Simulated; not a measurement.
Runs of the program on GdIn3. The structure is cubic, space group Pm-3m (No. 221). The conventional cell has a = 4.639 Å, b = 4.639 Å, c = 4.639 Å, α = 90.00°, β = 90.00°, γ = 90.00°. Gd (site symmetry m-3m) has 12 In at 3.28 Å as nearest neighbours. In (site symmetry 4/mmm) has 4 Gd at 3.28 Å and 8 In at 3.28 Å as nearest neighbours. The cell comes from a database or a generator and needn't be the stable form of this composition.

```tsv
task	level	cutoff (eV)	basis error allowed	pressure (GPa)	moment (μB)
band structure	LDA	170	0.002 eV/atom	(a)	7.00
band structure	r2SCAN	170	0.002 eV/atom	-0.2	7.06
single point	PBEsol	184	0.001 eV/atom	-2.1	7.02
band structure	PBEsol	170	0.002 eV/atom	-2.1	7.02
```

Alike in all rows: potentials or basis all-electron LAPW, scalar-relativistic; spin collinear, ferromagnetic start; cell as given; k mesh 6 × 6 × 6; smearing fermi-dirac 0.05 eV.

Fill in the values left out.

(a) -4.2.

Caveats: an open f shell can end in a state above the lowest.

Not every run made on this cell is shown here.

Time and hardware: 4 timed runs behind this (inputs of 4 atoms) needed 17 s to 2.4 min of wall time each, on 4 threads of Arm Neoverse V2 or Intel Xeon at 2.5 GHz (Skylake/Cascade Lake). The hosts were shared, and the program was a development build.
